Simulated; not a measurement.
A run of the program:

input.yaml

```yaml
crystal:
  lattice:
    - [0.0, 3.134, 3.134]
    - [3.134, 0.0, 3.134]
    - [3.134, 3.134, 0.0]
  atoms:
    - { symbol: Sm, position: [0.5, 0.5, 0.5], spin: 5.0 }
    - { symbol: Sb, position: [0.0, 0.0, 0.0] }
hamiltonian:
  xc: pbe
  pseudopotentials: { kind: paw }
magnetization:
  spin_polarized: true
kpoints:
  mp_grid: { grid: [7, 7, 7] }
scf:
  occupations: { method: gaussian, width: 0.029 }
output:
  forces: true
  stress: true
  eigenvalues: true
```

Potentials or basis: built-in PAW.

Launch:

```bash
$ dft run input.yaml --threads 2 --pin off --max-ram 5632MiB --backend cpu --events-out ev --progress --plain --runs-dir out
```

Hardware: 2 threads of Intel(R) Xeon(R) Platinum 8175M CPU @ 2.50GHz (Skylake/Cascade Lake), on a shared host.

Question: Estimate the wall time of this run.

Answer: Run time: 7.8 s on 2 threads of Intel(R) Xeon(R) Platinum 8175M CPU @ 2.50GHz (Skylake/Cascade Lake), on a shared host, peak memory 0.39 GiB. Counts: scf iterations 20, plane waves 1243, k points 20, bands 23.
